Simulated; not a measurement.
## Two runs on LuAu

Structure from Materials Project entry mp-11249 (possibly hypothetical), not relaxed further.

First run: DFT, r2SCAN, PAW with the program's default frozen-core files, scalar-relativistic.

Command: `dft run input.yaml --threads 1 --pin off --max-ram 2048MiB --backend cpu --events-out ev --progress --plain --runs-dir out` The run took 27 s on 1 thread of Arm Neoverse V1, on a shared host, peak memory 0.53 GiB.

```yaml
crystal:
  lattice:
    - [3.49664842, 0.0, 0.0]
    - [0.0, 3.49664842, 0.0]
    - [0.0, 0.0, 3.49664842]
  atoms:
    - { symbol: Lu, position: [0.5, 0.5, 0.5] }
    - { symbol: Au, position: [0.0, 0.0, 0.0] }
kpoints:
  mp_grid: { grid: [12, 12, 12] }
  band_path:
    path:
      - [0.0, 0.0, 0.0]
      - [0.0, 0.5, 0.0]
      - [0.5, 0.5, 0.0]
      - [0.0, 0.0, 0.0]
      - [0.5, 0.5, 0.5]
      - [0.0, 0.5, 0.0]
      - [0.5, 0.5, 0.5]
      - [0.5, 0.5, 0.0]
    npoints: 5
scf:
  occupations: { method: fermi_dirac, width: 0.05 }
hamiltonian:
  xc: r2scan
  pseudopotentials: { kind: paw }
output:
  forces: true
  stress: true
  eigenvalues: true
  efg: { contact_densities: true }
```

Result: converged; pressure 0.53 GPa; no gap on the k mesh; 9 SCF iterations.

No spin–orbit coupling, which matters for the heavy atoms here.

The input is then changed:

```diff
@@ -8,5 +8,5 @@
     - { symbol: Au, position: [0.0, 0.0, 0.0] }
 kpoints:
-  mp_grid: { grid: [12, 12, 12] }
+  mp_grid: { grid: [12, 12, 12], shift: [0.5, 0.5, 0.5] }
   band_path:
     path:
@@ -30,3 +30,10 @@
   eigenvalues: true
   efg: { contact_densities: true }
+  write_density: true
+  write_potential: true
+  elf: true
+  volumetric_format: npy
+basis:
+  ecutrho_ratio: 9
+  ecutwfc: "600 eV"
```

Task: Predict the outcome of the changed run.

Result: It converged; energy at zero smearing +0.5 meV/atom from the first run; pressure 0.73 GPa; no gap on the k mesh; 8 SCF iterations.
